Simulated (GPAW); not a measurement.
Crystal: TaS2.

```
Ta S
1.0
     3.35000    0.00000    0.00000
    -1.67500    2.90119    0.00000
     0.00000    0.00000    5.86000
Ta S
1 2
Direct
  0.00000 0.00000 0.00000
  0.66667 0.33333 0.75000
  0.33333 0.66667 0.25000
```

```yaml
Program: GPAW 26.7.0
Task: relaxation of cell and atoms
Functional: PBEsol
Dispersion: D3(BJ)
Potentials_or_basis: PAW data sets generated in the run's folder for this functional
Cutoff: 600 eV
Basis: pw
k_mesh: 7 × 7 × 4
Occupations: fermi-dirac, width 0.05 eV
Spin: no spin polarisation
```

At the start: pressure 1.4 GPa; volume 18.98 Å³/atom.

How do energy, volume and symmetry change on relaxing?

Over 12 steps the energy falls by 50.1 meV/atom and the volume is 17.24 Å³/atom (-9.2 %); space group P-3m1 (No. 164, to 0.05 Å).

Step by step:
```csv
step,energy change (eV),largest force (eV/Å),pressure (GPa),volume (Å³)
1,0.0000,1.0225,1.36,56.95
2,-0.0289,0.7330,-0.36,57.08
3,-0.0685,0.0876,-3.85,57.02
4,-0.0805,0.0344,-4.16,56.61
5,-0.1135,0.2564,-3.21,54.51
6,-0.1241,0.1134,-1.44,53.60
7,-0.1291,0.1015,0.27,53.04
8,-0.1313,0.1525,0.66,52.86
9,-0.1416,0.2714,1.76,51.97
10,-0.1472,0.2112,1.52,51.57
11,-0.1498,0.0715,0.48,51.63
12,-0.1503,0.0085,0.03,51.73
```

Final structure:
```
CELL_PARAMETERS angstrom
3.27188 0.00000 0.00000
-1.63594 2.83353 0.00000
0.00000 0.00000 5.57934
ATOMIC_POSITIONS crystal
Ta 0.00000 0.00000 0.00000
S 0.66667 0.33333 0.72130
S 0.33333 0.66667 0.27870
```

Caveat: the real-space grid changes only in steps as the cell moves.

The PBEsol+D3(BJ) cell relaxation behind this (3 atoms in its input) took 1.9 min on one thread of Intel Xeon 6975P-C (Granite Rapids). The host was shared, so the time is rough.
